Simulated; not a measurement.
# SiO2: convergence and cost

This session on SiO2 sets out to sweep the SCF method.

Program: an electronic-structure code. Level of theory: DFT PBE, scalar-relativistic, plane waves, PAW. These are calculated values, not measurements.

1 further run of the same task is left out (set aside as unsound or not needed).

## (1) The starting structure

Symmetry: R32, No. 155, trigonal system. The conventional cell has a = 7.951 Å, b = 7.951 Å, c = 7.850 Å, α = 90.00°, β = 90.00°, γ = 120.00°. Si (site symmetry 2) is surrounded by 4 O at 1.61 to 1.62 Å. O (site symmetry 2) has 2 Si at 1.62 Å as nearest neighbours. Around O (site symmetry 2) lie 2 Si at 1.61 Å.

Structure file:

```cif
data_structure
_symmetry_space_group_name_H-M 'P 1'
_symmetry_Int_Tables_number 1
_cell_length_a 5.2839
_cell_length_b 5.2839
_cell_length_c 5.2839
_cell_angle_alpha 97.596
_cell_angle_beta 97.596
_cell_angle_gamma 97.596
_cell_volume 143.26
loop_
_atom_site_label
_atom_site_type_symbol
_atom_site_fract_x
_atom_site_fract_y
_atom_site_fract_z
_atom_site_occupancy
Si1 Si 0.71567 0.28433 0.50000 1
Si2 Si 0.50000 0.71567 0.28433 1
Si3 Si 0.28433 0.50000 0.71567 1
O1 O 0.30949 0.69051 0.50000 1
O2 O 0.50000 0.30949 0.69051 1
O3 O 0.69051 0.50000 0.30949 1
O4 O 0.00000 0.33352 0.66648 1
O5 O 0.66648 0.00000 0.33352 1
O6 O 0.33352 0.66648 0.00000 1
```

The structure comes from the Materials Project (structure only); it is used as listed.

## (2) The base run, which the others are set against

input.yaml reads:

```yaml
crystal:
  lattice:
    - [3.9755720963, 2.29529762, 2.6165425814]
    - [-3.9755720963, 2.29529762, 2.6165425814]
    - [0.0, -4.59059524, 2.6165425814]
  atoms:
    - { symbol: Si, position: [0.71567092, 0.28432908, 0.5] }
    - { symbol: Si, position: [0.5, 0.71567092, 0.28432908] }
    - { symbol: Si, position: [0.28432908, 0.5, 0.71567092] }
    - { symbol: O, position: [0.30948823, 0.69051177, 0.5] }
    - { symbol: O, position: [0.5, 0.30948823, 0.69051177] }
    - { symbol: O, position: [0.69051177, 0.5, 0.30948823] }
    - { symbol: O, position: [0.0, 0.33351834, 0.66648167] }
    - { symbol: O, position: [0.66648167, 0.0, 0.33351834] }
    - { symbol: O, position: [0.33351834, 0.66648167, 0.0] }
basis:
  ecutwfc: 420
kpoints:
  mp_grid: { grid: [6, 6, 6] }
hamiltonian:
  xc: pbe
scf:
  occupations: { method: gaussian, width: 0.02 }
output:
  forces: true
  stress: true
  eigenvalues: true
  populations: true
  write_density: true
  write_potential: true
  elf: true
  volumetric_format: npy
```

It was run beforehand and gave: -591.3349 eV/atom at zero smearing, pressure 4.06 GPa, largest force 0.421 eV/Å, gap on the mesh 5.72 eV, in 7 SCF cycles and 4.5 s.

## (3) SCF method: broyden

Edit input.yaml of step 2 so:

```diff
@@ -12,5 +12,5 @@
     - { symbol: O, position: [0.69051177, 0.5, 0.30948823] }
-    - { symbol: O, position: [0.0, 0.33351834, 0.66648167] }
-    - { symbol: O, position: [0.66648167, 0.0, 0.33351834] }
-    - { symbol: O, position: [0.33351834, 0.66648167, 0.0] }
+    - { symbol: O, position: [0.0, 0.333518335, 0.666481665] }
+    - { symbol: O, position: [0.666481665, 0.0, 0.333518335] }
+    - { symbol: O, position: [0.333518335, 0.666481665, 0.0] }
 basis:
@@ -23,2 +23,6 @@
   occupations: { method: gaussian, width: 0.02 }
+  mixing: { algorithm: broyden }
+  max_iter: 120
+  lower_state_search: "off"
+  initial_density: { chi_scale: 0, normalization: atom }
 output:
@@ -27,6 +31 @@
   eigenvalues: true
-  populations: true
-  write_density: true
-  write_potential: true
-  elf: true
-  volumetric_format: npy
```

On the command line:

```
> dft run input.yaml --threads 2 --pin off --max-ram 5120MiB --backend cpu --events-out ev --progress --plain --runs-dir out
```

Standard output, cut to the lines that bear on the results:

```text
Warning: RAYON_NUM_THREADS=2 ignored (pool sized by the plan → 2); use --threads N
[...]
Pseudopotentials: kind: paw
Pseudopotential: Si, paw, valence charge 4, recommended cutoff 420 eV (normal), Si.paw
Pseudopotential: O, paw, valence charge 6, recommended cutoff 420 eV (normal), O.paw
Functional definition: PBE
[...]
Crystal: 9 atoms, lattice volume = 143.258 Å³
Basis set: ecut = 420 eV, 2799 PW (Γ), exchange–correlation on 72×72×72 points (8 copies of the dense FFT grid, shifted against one another)
Bands: 33, of which v1, the nominal top of the filled ones, is band 24 counted from 1 (23 counted from 0)
Symmetry: 6 space group operations
Space group: R32 (ITA 155), of the structure as read, at distance tolerance 5.2e-5 Å
k-points: 32 of 216 (time reversal used)
[...]
SCF iter   1: F=—  HF=-5331.557040 eV  |F-HF|=—  |Δ(HF+E_count)|=         —  Δρ=1.53e-1  dr2=3.06e1  ethr=3.10e-3  ⟨swp⟩=6.5  Hψ=5210  notcnv=0  defer=1
[...]
SCF iter   9: F=-5322.013758 eV  HF=-5322.013758 eV  |F-HF|=4.06e-8  |Δ(HF+E_count)|=   6.14e-7  Δρ=9.43e-6  dr2=9.16e-8  ethr=2.08e-10  ⟨swp⟩=9.8  Hψ=5765  notcnv=0
[...]
SCF converged after 9 iterations
Stability not checked: this state was not tested for a lower state beside it, because the mixer in use, unlike msr1, does not test its closes by its own steps (another_mixer; see scf.mixing.algorithm and scf.lower_state_search)
Free energy (F): -5322.013758 eV
[...]
E sigma→0 (E₀):  -5322.013758 eV
Fermi energy:    3.190230 eV
[...]
--- Forces (eV/Å), atoms counted from 1 ---
  atom   1  Si    -0.16583546     0.00000000     0.00000000
  atom   2  Si     0.08291773    -0.14361772     0.00000000
  atom   3  Si     0.08291773     0.14361772     0.00000000
  atom   4  O     -0.42099816     0.00000000     0.00000000
  atom   5  O      0.21049908    -0.36459511     0.00000000
  atom   6  O      0.21049908     0.36459511    -0.00000000
  atom   7  O      0.15545000    -0.26924729     0.00000000
  atom   8  O      0.15545000     0.26924729     0.00000000
[...]
--- Stress (GPa, compression-positive) ---
        3.985901      -0.000000      -0.000000
       -0.000000       3.985901       0.000000
       -0.000000       0.000000       4.215508
  P = ⅓ Tr σ = 4.0624 GPa (40.624 kbar)
--- Band table (eV; the first three rows and the last of 32) ---
[...]
```

Run time: 3.8 s. Hardware: 2 threads of Intel Xeon 6975P-C (Granite Rapids), shared host; peak memory 0.41 GiB.

Read-out: -591.3349 eV/atom at zero smearing, pressure 4.06 GPa, largest force 0.421 eV/Å and a gap of 5.72 eV on the mesh.

## (4) SCF method: msr1

Edit input.yaml of step 3 so:

```diff
@@ -23,3 +23,3 @@
   occupations: { method: gaussian, width: 0.02 }
-  mixing: { algorithm: broyden }
+  mixing: { algorithm: msr1 }
   max_iter: 120
```

On the command line:

```
> dft run input.yaml --threads 2 --pin off --max-ram 5120MiB --backend cpu --events-out ev --progress --plain --runs-dir out
```

Standard output, cut to the lines that bear on the results:

```text
Warning: RAYON_NUM_THREADS=2 ignored (pool sized by the plan → 2); use --threads N
[...]
[... 4 set-up lines as earlier in the session ...]
[...]
Crystal: 9 atoms, lattice volume = 143.258 Å³
Basis set: ecut = 420 eV, 2799 PW (Γ), exchange–correlation on 72×72×72 points (8 copies of the dense FFT grid, shifted against one another)
Bands: 33, of which v1, the nominal top of the filled ones, is band 24 counted from 1 (23 counted from 0)
[... 2 set-up lines as earlier in the session ...]
k-points: 32 of 216 (time reversal used)
[...]
SCF iter   9: F=-5322.013758 eV  HF=-5322.013758 eV  |F-HF|=4.86e-9  |Δ(HF+E_count)|=   2.94e-8  Δρ=1.72e-6  dr2=5.28e-9  ethr=2.08e-10  ⟨swp⟩=11.5  Hψ=5251  notcnv=0
[...]
SCF converged after 9 iterations
Free energy (F): -5322.013758 eV
[...]
E sigma→0 (E₀):  -5322.013758 eV
Fermi energy:    3.190277 eV
[...]
--- Forces (eV/Å), atoms counted from 1 ---
  atom   1  Si    -0.16585504     0.00000000     0.00000000
  atom   2  Si     0.08292752    -0.14363467    -0.00000000
  atom   3  Si     0.08292752     0.14363467     0.00000000
  atom   4  O     -0.42097619     0.00000000     0.00000000
  atom   5  O      0.21048809    -0.36457607     0.00000000
  atom   6  O      0.21048809     0.36457607     0.00000000
  atom   7  O      0.15545629    -0.26925820     0.00000000
  atom   8  O      0.15545629     0.26925820     0.00000000
[...]
--- Stress (GPa, compression-positive) ---
        3.986106      -0.000000      -0.000000
       -0.000000       3.986106       0.000000
       -0.000000       0.000000       4.215540
  P = ⅓ Tr σ = 4.0626 GPa (40.626 kbar)
--- Band table (eV; the first three rows and the last of 32) ---
[...]
```

It took 3.6 s on 2 threads of Intel Xeon 6975P-C (Granite Rapids), shared host; peak memory 0.42 GiB.

Read-out: -591.3349 eV/atom at zero smearing, pressure 4.06 GPa, largest force 0.421 eV/Å and a gap of 5.72 eV on the mesh.

## (5) SCF method: direct-min

Edit input.yaml of step 4 so:

```diff
@@ -23,6 +23,3 @@
   occupations: { method: gaussian, width: 0.02 }
-  mixing: { algorithm: msr1 }
-  max_iter: 120
-  lower_state_search: "off"
-  initial_density: { chi_scale: 0, normalization: atom }
+  algorithm: direct_min
 output:
```

On the command line:

```
> dft run input.yaml --threads 2 --pin off --max-ram 5120MiB --backend cpu --events-out ev --progress --plain --runs-dir out
```

Standard output, cut to the lines that bear on the results:

```text
Warning: RAYON_NUM_THREADS=2 ignored (pool sized by the plan → 2); use --threads N
[...]
[... 4 set-up lines as earlier in the session ...]
[...]
Crystal: 9 atoms, lattice volume = 143.258 Å³
Basis set: ecut = 420 eV, 2799 PW (Γ), exchange–correlation on 72×72×72 points (8 copies of the dense FFT grid, shifted against one another)
Bands: 33, of which v1, the nominal top of the filled ones, is band 24 counted from 1 (23 counted from 0)
[... 2 set-up lines as earlier in the session ...]
k-points: 32 of 216 (time reversal used)
[...]
Stability not checked: this state was not tested for a lower state beside it, because a direct minimisation reached the state, and no test of it is asked (direct_minimisation; see scf.lower_state_search)
Free energy (F): -5322.013758 eV
[...]
E sigma→0 (E₀):  -5322.013758 eV
Fermi energy:    3.190295 eV
[...]
--- Forces (eV/Å), atoms counted from 1 ---
  atom   1  Si    -0.16591780     0.00000000     0.00000000
  atom   2  Si     0.08295890    -0.14368903    -0.00000000
  atom   3  Si     0.08295890     0.14368903     0.00000000
  atom   4  O     -0.42095480     0.00000000     0.00000000
  atom   5  O      0.21047740    -0.36455755     0.00000000
  atom   6  O      0.21047740     0.36455755     0.00000000
  atom   7  O      0.15548272    -0.26930397     0.00000000
  atom   8  O      0.15548272     0.26930397     0.00000000
[...]
--- Stress (GPa, compression-positive) ---
        3.986164      -0.000000      -0.000000
       -0.000000       3.986164       0.000000
       -0.000000       0.000000       4.216105
  P = ⅓ Tr σ = 4.0628 GPa (40.628 kbar)
--- Band table (eV; the first three rows and the last of 32) ---
[...]
```

Wall time 8.2 s (2 threads of Intel Xeon 6975P-C (Granite Rapids), shared host); peak memory 0.56 GiB.

Result: -591.3349 eV/atom at zero smearing, pressure 4.06 GPa, largest force 0.421 eV/Å and a gap of 5.72 eV on the mesh.

## (6) SCF method set to davidson

Edit input.yaml of step 5 so:

```diff
@@ -23,3 +23,3 @@
   occupations: { method: gaussian, width: 0.02 }
-  algorithm: direct_min
+  eigensolver: { kind: davidson }
 output:
```

On the command line:

```
> dft run input.yaml --threads 2 --pin off --max-ram 5120MiB --backend cpu --events-out ev --progress --plain --runs-dir out
```

Standard output, cut to the lines that bear on the results:

```text
Warning: RAYON_NUM_THREADS=2 ignored (pool sized by the plan → 2); use --threads N
[...]
[... 4 set-up lines as earlier in the session ...]
[...]
Crystal: 9 atoms, lattice volume = 143.258 Å³
Basis set: ecut = 420 eV, 2799 PW (Γ), exchange–correlation on 72×72×72 points (8 copies of the dense FFT grid, shifted against one another)
Bands: 33, of which v1, the nominal top of the filled ones, is band 24 counted from 1 (23 counted from 0)
[... 2 set-up lines as earlier in the session ...]
k-points: 32 of 216 (time reversal used)
[...]
SCF iter   1: F=—  HF=-5322.012574 eV  |F-HF|=—  |Δ(HF+E_count)|=         —  Δρ=2.02e-3  dr2=4.75e-3  ethr=1.77e-3  ⟨swp⟩=12.1  Hψ=6066  notcnv=0
[...]
SCF iter   7: F=-5322.013758 eV  HF=-5322.013758 eV  |F-HF|=6.20e-9  |Δ(HF+E_count)|=   7.18e-8  Δρ=2.77e-6  dr2=8.88e-9  ethr=1.96e-10  ⟨swp⟩=3.0  Hψ=2201  notcnv=0
[...]
SCF converged after 7 iterations
Free energy (F): -5322.013758 eV
[...]
E sigma→0 (E₀):  -5322.013758 eV
Fermi energy:    3.190243 eV
[...]
--- Forces (eV/Å), atoms counted from 1 ---
  atom   1  Si    -0.16588579     0.00000000     0.00000000
  atom   2  Si     0.08294290    -0.14366131    -0.00000000
  atom   3  Si     0.08294290     0.14366131     0.00000000
  atom   4  O     -0.42094603     0.00000000     0.00000000
  atom   5  O      0.21047301    -0.36454995    -0.00000000
  atom   6  O      0.21047301     0.36454995     0.00000000
  atom   7  O      0.15545934    -0.26926347     0.00000000
  atom   8  O      0.15545934     0.26926347     0.00000000
[...]
--- Stress (GPa, compression-positive) ---
        3.986089      -0.000000      -0.000000
       -0.000000       3.986089       0.000000
       -0.000000       0.000000       4.215758
  P = ⅓ Tr σ = 4.0626 GPa (40.626 kbar)
--- Band table (eV; the first three rows and the last of 32) ---
[...]
```

It took 5.4 s on 2 threads of Intel Xeon 6975P-C (Granite Rapids), shared host; peak memory 0.42 GiB.

This run gives -591.3349 eV/atom at zero smearing, pressure 4.06 GPa, largest force 0.421 eV/Å and a gap of 5.72 eV on the mesh.

## (7) What the SCF method changes

Broyden and MSR1 are mixers and start from plain atomic densities here; direct minimisation and the Davidson eigensolver start from the program's default start, so the two pairs are not like for like.

```
SCF method  converged  SCF cycles  energy above the lowest (meV/atom)  CPU time
   broyden        yes           9                                0.00     7.3 s
      msr1        yes           9                                0.00       7 s
direct-min        yes           6                                0.00      16 s
  davidson        yes           7                                0.00      10 s
```

Times: CPU seconds on a shared machine, a rough guide.

Residual dr2 (eV) at cycles 1, 3, 5 and 9:

| SCF method | 1 | 3 | 5 | 9 |
| --- | --- | --- | --- | --- |
| broyden | 3.1e+01 | 4.3e-01 | 1.1e-03 | 9.2e-08 |
| msr1 | 3.1e+01 | 4.3e-01 | 4.2e-03 | 5.3e-09 |
| direct-min | 4.7e-03 | 9.4e-05 | 2.0e-07 | done |
| davidson | 4.7e-03 | 1.4e-04 | 1.8e-06 | done |

## (8) Results

```
                 quantity              value
fewest cycles, SCF method  6 with direct-min
```

In words: Cycles by SCF method: 6 for direct-min, up to 9 for broyden and msr1. Cycles differ in cost: the least time, 7 s, goes to msr1, and the two pairs had different starts. All converged runs end on the same energy: here the setting changes the path, not the answer. The listed cell is far from this method's equilibrium (4.1 GPa, forces up to 0.42 eV/Å), so its values are not those of the relaxed crystal.
